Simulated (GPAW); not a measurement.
Zn2SeS:

```
Se Zn S
1.0
     3.90929    0.00000    0.00000
     0.00000    3.90929    0.00000
     0.00000    0.00000    5.52212
Se Zn S
1 2 1
Direct
  0.00000 0.00000 0.50000
  0.00000 0.50000 0.23694
  0.50000 0.00000 0.76306
  0.50000 0.50000 0.00000
```

The cell comes from a database or a generator and needn't be the stable form of this composition.

| Item | Value |
| --- | --- |
| Program | GPAW 26.7.0 |
| Task | relaxation of cell and atoms |
| Functional | PBEsol |
| Dispersion | D3(BJ) |
| Potentials or basis | PAW data sets generated in the run's folder for this functional |
| Cutoff | 600 eV |
| Basis | pw |
| k mesh | 5 × 5 × 4 |
| Occupations | fermi-dirac, width 0.05 eV |
| Spin | no spin polarisation |

At the start: pressure -3.2 GPa; volume 21.10 Å³/atom.

**Question.** How do energy, volume and symmetry change on relaxing?

**Answer.** Over 4 steps the energy falls by 9.9 meV/atom and the volume is 20.14 Å³/atom (-4.5 %); space group P-4m2 (No. 115, to 0.05 Å).

Step by step:
```csv
step,energy change (eV),largest force (eV/Å),pressure (GPa),volume (Å³)
1,0.0000,0.0004,-3.23,84.39
2,-0.0073,0.0027,-2.94,84.01
3,-0.0392,0.0238,0.20,80.37
4,-0.0394,0.0190,-0.01,80.58
```

Final structure:
```
Se Zn S
1.0
     3.85008    0.00000    0.00000
     0.00000    3.85008    0.00000
     0.00000    0.00000    5.43605
Se Zn S
1 2 1
Direct
  0.00000 0.00000 0.50000
  0.00000 0.50000 0.23681
  0.50000 0.00000 0.76319
  0.50000 0.50000 0.00000
```

Caveat: the real-space grid changes only in steps as the cell moves.

Run time: the PBEsol+D3(BJ) cell relaxation behind this (4 atoms in its input) took 90 s of wall time on one thread of Intel Xeon Platinum 8488C (Sapphire Rapids). The host was shared with other jobs, which can slow a run.
